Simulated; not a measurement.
This session for an equation of state with a fit of LaS2, space group P4/nmm with the Python package of the program (0.2.0) holds a mistake.

Interactive session:
```pycon
>>> from dataclasses import dataclass
>>> import warnings
>>> import dft as az
>>> import numpy as np
>>> @dataclass(frozen=True)
... class Settings:
...     xc: str = "pbesol"
...     cutoff_ev: int = 510
...     occupations: str = "fixed"
...     kgrid: tuple[int, ...] = (6, 6, 4)
...
>>> opts = Settings()
>>> VECTORS = np.array([
...     [4.046343, 0.0, 0.0],
...     [0.0, 4.046343, 0.0],
...     [0.0, 0.0, 8.317678],
... ])
>>> SITES = [
...     ("La", [0.0, 0.5, 0.724233]),
...     ("La", [0.5, 0.0, 0.275767]),
...     ("S", [0.0, 0.5, 0.363972]),
...     ("S", [0.5, 0.0, 0.636028]),
...     ("S", [0.0, 0.0, 0.0]),
...     ("S", [0.5, 0.5, 0.0]),
... ]
>>> def on_lattice(cell):
...     crystal = az.Crystal(lattice=az.Lattice.of(cell))
...     for symbol, position in SITES:
...         crystal = crystal.atom(symbol, position)
...     return crystal
...
>>> warnings.simplefilter("ignore", az.DeckWarning)
>>> # scale the volume, keep shape and fractions
>>> volumes, energies, pressures = [], [], []
>>> for scale in np.linspace(0.88, 1.12, 7):
...     cell = VECTORS * scale ** (1 / 3)
...     calc = on_lattice(cell).calculation()
...     calc = calc.functional(opts.xc)
...     calc = calc.basis(opts.cutoff_ev)
...     calc = calc.occupations(opts.occupations).kpoints(*opts.kgrid)
...     calc = calc.stress()
...     report = calc.run(threads=1, backend="cpu").report
...     volumes.append(abs(np.linalg.det(cell)) / len(SITES))
...     energies.append(report["free_energy_ev"] / len(SITES))
...     pressures.append(np.trace(report["stress_gpa"]) / 3)
...     print(f"V = {volumes[-1]:8.4f} A^3/atom  F = {energies[-1]:.5f} eV/atom  P = {pressures[-1]:8.3f} GPa")
...
RunWarning: iter 1: σ=0 fill of 23 bands saw a band overlap (occupied 13.4049 eV > unoccupied 9.5451 eV) — on an unconverged iterate often a transient of an unconverged empty band; one that stands at [...]
RunWarning: a fill by count may have filled part of one level: at k-index 26 the highest filled band, 12.675012 eV, and the lowest empty band, 12.675012 eV, stand 0.000e0 eV apart, within the solve's [...]
RunWarning: the bands overlap at the fill by count (23 filled at each k-point of a channel): the highest filled level, 13.470514 eV at k-index 27, stands 3.9707 eV over the lowest empty one, 9.499827 [...]
V =  19.9737 A^3/atom  F = -2645.35298 eV/atom  P =    9.745 GPa
V =  20.8816 A^3/atom  F = -2645.39338 eV/atom  P =    4.692 GPa
V =  21.7895 A^3/atom  F = -2645.40799 eV/atom  P =    0.613 GPa
V =  22.6974 A^3/atom  F = -2645.40181 eV/atom  P =   -2.680 GPa
V =  23.6053 A^3/atom  F = -2645.37882 eV/atom  P =   -5.335 GPa
V =  24.5132 A^3/atom  F = -2645.34250 eV/atom  P =   -7.431 GPa
V =  25.4211 A^3/atom  F = -2645.29534 eV/atom  P =   -9.148 GPa
>>> # third-order Birch-Murnaghan: a cubic in V^(-2/3)
>>> x = np.array(volumes) ** (-2 / 3)
>>> poly = np.polynomial.Polynomial.fit(x, energies, 3).convert()
>>> roots = poly.deriv().roots()
>>> x0 = min((r.real for r in roots if abs(r.imag) < 1e-9 and poly.deriv(2)(r.real) > 0), key=lambda r: abs(r - x.mean()))
>>> v0 = x0 ** -1.5
>>> b0 = 4 / 9 * poly.deriv(2)(x0) * v0 ** (-7 / 3) * 160.21766
>>> b1 = 4 + 2 / 3 * x0 * poly.deriv(3)(x0) / poly.deriv(2)(x0)
>>> print(f"V0 = {v0:.4f} A^3/atom, B0 = {b0:.1f} GPa, dB/dP = {b1:.2f}")
V0 = 21.9424 A^3/atom, B0 = 85.0 GPa, dB/dP = 4.28
```

The session ran to its end, but the result can't be trusted. Why?

The fault: fixed occupations, though the bands overlap at this level of theory. Mended:

```diff
--- before
+++ after
@@
     cutoff_ev: int = 510
-    occupations: str = "fixed"
+    occupations: str = "fermi_dirac"
+    width_ev: float = 0.1
     kgrid: tuple[int, ...] = (6, 6, 4)
@@
     calc = calc.basis(opts.cutoff_ev)
-    calc = calc.occupations(opts.occupations).kpoints(*opts.kgrid)
+    calc = calc.occupations(opts.occupations, width=opts.width_ev).kpoints(*opts.kgrid)
     calc = calc.stress()
```

Typed at the interpreter:
```pycon
[earlier lines as before]
>>> @dataclass(frozen=True)
... class Settings:
...     xc: str = "pbesol"
...     cutoff_ev: int = 510
...     occupations: str = "fermi_dirac"
...     width_ev: float = 0.1
...     kgrid: tuple[int, ...] = (6, 6, 4)
...
>>> opts = Settings()
>>> VECTORS = np.array([
...     [4.046343, 0.0, 0.0],
...     [0.0, 4.046343, 0.0],
...     [0.0, 0.0, 8.317678],
... ])
>>> SITES = [
...     ("La", [0.0, 0.5, 0.724233]),
...     ("La", [0.5, 0.0, 0.275767]),
...     ("S", [0.0, 0.5, 0.363972]),
...     ("S", [0.5, 0.0, 0.636028]),
...     ("S", [0.0, 0.0, 0.0]),
...     ("S", [0.5, 0.5, 0.0]),
... ]
>>> def on_lattice(cell):
...     crystal = az.Crystal(lattice=az.Lattice.of(cell))
...     for symbol, position in SITES:
...         crystal = crystal.atom(symbol, position)
...     return crystal
...
>>> warnings.simplefilter("ignore", az.DeckWarning)
>>> # scale the volume, keep shape and fractions
>>> volumes, energies, pressures = [], [], []
>>> for scale in np.linspace(0.88, 1.12, 7):
...     cell = VECTORS * scale ** (1 / 3)
...     calc = on_lattice(cell).calculation()
...     calc = calc.functional(opts.xc)
...     calc = calc.basis(opts.cutoff_ev)
...     calc = calc.occupations(opts.occupations, width=opts.width_ev).kpoints(*opts.kgrid)
...     calc = calc.stress()
...     report = calc.run(threads=1, backend="cpu").report
...     volumes.append(abs(np.linalg.det(cell)) / len(SITES))
...     energies.append(report["free_energy_ev"] / len(SITES))
...     pressures.append(np.trace(report["stress_gpa"]) / 3)
...     print(f"V = {volumes[-1]:8.4f} A^3/atom  F = {energies[-1]:.5f} eV/atom  P = {pressures[-1]:8.3f} GPa")
...
V =  19.9737 A^3/atom  F = -2645.50614 eV/atom  P =    8.779 GPa
V =  20.8816 A^3/atom  F = -2645.54124 eV/atom  P =    3.788 GPa
V =  21.7895 A^3/atom  F = -2645.55088 eV/atom  P =   -0.241 GPa
V =  22.6974 A^3/atom  F = -2645.53997 eV/atom  P =   -3.495 GPa
V =  23.6053 A^3/atom  F = -2645.51245 eV/atom  P =   -6.119 GPa
V =  24.5132 A^3/atom  F = -2645.47158 eV/atom  P =   -8.226 GPa
V =  25.4211 A^3/atom  F = -2645.42002 eV/atom  P =   -9.910 GPa
>>> # third-order Birch-Murnaghan: a cubic in V^(-2/3)
>>> x = np.array(volumes) ** (-2 / 3)
>>> poly = np.polynomial.Polynomial.fit(x, energies, 3).convert()
>>> roots = poly.deriv().roots()
>>> x0 = min((r.real for r in roots if abs(r.imag) < 1e-9 and poly.deriv(2)(r.real) > 0), key=lambda r: abs(r - x.mean()))
>>> v0 = x0 ** -1.5
>>> b0 = 4 / 9 * poly.deriv(2)(x0) * v0 ** (-7 / 3) * 160.21766
>>> b1 = 4 + 2 / 3 * x0 * poly.deriv(3)(x0) / poly.deriv(2)(x0)
>>> print(f"V0 = {v0:.4f} A^3/atom, B0 = {b0:.1f} GPa, dB/dP = {b1:.2f}")
V0 = 21.7278 A^3/atom, B0 = 87.7 GPa, dB/dP = 4.18
```

Total energies depend on the potentials; only differences at equal settings carry meaning. Shape and fractional positions are held along the curve, so the bulk modulus is an upper value where they are free to relax, by a factor of two or more in layered or hydrogen-bonded cells. Pressure is positive in compression. This cell is a computed structure, which may not be the phase found in nature. It ran for 55 s on 1 thread of Arm Neoverse V2, with other jobs on the host, peak memory 0.54 GiB.
